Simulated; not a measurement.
InBiO3: what each run costs

Cell: 20 atoms, space group Pnma, a = 5.955 Å, b = 8.386 Å, c = 5.602 Å, α = 90.00°, β = 90.00°, γ = 90.00°.

All runs are DFT with the program on 1 thread of Arm Neoverse V1 (aarch64; 8 cores open to the job, memory cap 3.0 GiB, no GPU), a shared host.

Question: Rank the runs by wall time, shortest first.
A. single point at relaxed positions, r2SCAN, 500 eV, 4×3×5 k-points, smearing 0.02 eV
B. single point, PBE, 420 eV, 4×3×5 k-points, smearing 0.02 eV
C. relaxation of the ions, PBE, 420 eV, 4×3×5 k-points, smearing 0.02 eV

Answer: B (58 s, 0.84 GiB), A (2.1 min, 1.3 GiB), C (3.7 min, 0.85 GiB).
